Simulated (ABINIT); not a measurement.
A calculation with ABINIT 10.8.3 (patched build) of CeN (native input, structure typed inline):

The input run.abi:

```
# Pseudopotentials
pp_dirpath "./"
pseudos "Ce.GGA_PBE-JTH.xml, N.GGA_PBE-JTH.xml"

# Structure
acell 3*1.0
rprim
     0.0000000000     4.7347088052     4.7347088052
     4.7347088052     0.0000000000     4.7347088052
     4.7347088052     4.7347088052     0.0000000000
ntypat 2
znucl 58 7
natom 2
typat 1 2
xred
     0.0000000000     0.0000000000     0.0000000000
     0.5000000000     0.5000000000     0.5000000000

# Plane-wave basis
ecut 26.0
pawecutdg 48.0

# k points
kptopt 1
ngkpt 9 9 9
nshiftk 1
shiftk 0.0 0.0 0.0

# Exchange and correlation
ixc 11

# Bands and occupations
nband 16
occopt 3
tsmear 0.05 eV

# Spin
nsppol 2
spinat
     0.0000000000     0.0000000000     1.0000000000
     0.0000000000     0.0000000000     0.0000000000

# SCF cycle
nstep 100
tolvrs 1.0e-9

# Output
iomode 3
prtwf 0
prteig 0
prtebands 0
enunit 2
prtden 1
prtvha 1
prtvclmb 1
prtpot 1
```

Potentials or basis: JTH PAW PBE v2.0.

Command:

```bash
$ abinit run.abi > log 2>&1
```

Write the same calculation in another form: ASE script, structure typed inline.

As run:

The input run.py:

```python
import json, os
import numpy as np
from ase.units import GPa
from ase.calculators.abinit import Abinit, AbinitProfile
from ase import Atoms

atoms = Atoms(['Ce', 'N'],
              cell=[[0.0, 2.5055, 2.5055], [2.5055, 0.0, 2.5055], [2.5055, 2.5055, 0.0]],
              scaled_positions=[[0.0, 0.0, 0.0], [0.5, 0.5, 0.5]],
              pbc=True)
atoms.set_initial_magnetic_moments([1.0, 0.0])

profile = AbinitProfile(command='abinit', pp_paths=[os.path.abspath('pseudos')])
params = dict(
    pps='pawxml', xc='PBE',
    ecut=707.496,
    pawecutdg=1306.1465,
    kptopt=1,
    ngkpt=[9, 9, 9],
    nshiftk=1,
    shiftk=[0.0, 0.0, 0.0],
    ixc=11,
    nband=16,
    occopt=3,
    tsmear=0.05,
    nstep=100,
    tolvrs=1e-09,
    prtwf=0,
    prtden=0,
)

atoms.calc = Abinit(profile=profile, directory='run', **params)
energy = atoms.get_potential_energy()
forces = atoms.get_forces()
stress = atoms.get_stress()
print(f'energy {energy:.6f} eV')
print('forces (eV/A)')
print(np.round(forces, 5))
print('stress (GPa, Voigt, tension positive)', np.round(stress / GPa, 4))
json.dump(dict(energy=energy, forces=forces.tolist(), stress=stress.tolist(), cell=atoms.cell.tolist(), frac=atoms.get_scaled_positions(wrap=False).tolist()), open('results.json', 'w'))
```

Potentials or basis: JTH PAW PBE v2.0.

Run with:

```sh
$ python run.py
```

Both were run:

|  | native input, structure typed inline | ASE script, structure typed inline |
| --- | --- | --- |
| Pressure | 5.7 GPa | 5.7 GPa |
| Band gap on the k mesh | none (metal or under the smearing width) | none (metal or under the smearing width) |
| Net moment | 0.10 μB per cell | 0.10 μB per cell |
| Site moments | Ce +0.08; N -0.01 μB | Ce +0.08; N -0.01 μB |
| Valence electrons inside the program's atomic spheres | Ce 9.09; N 2.56 | Ce 9.09; N 2.56 |

Keys that steer only the numerical path or the files written may differ.

Caveat: the magnetic or orbital state may not be the lowest; small starting moments can end in a higher magnetic state in this program; spin-orbit coupling is left out, which moves the levels of the heavy elements; without U or exact exchange the f levels are misplaced, which can close gaps and shift moments and volumes.

Cost: of two timed runs behind this (PBE single point; inputs of 2 atoms), the shorter needed 3.1 min of wall time and the longer 3.3 min, on one thread of Arm Neoverse V1. The hosts were shared, so the times are rough.
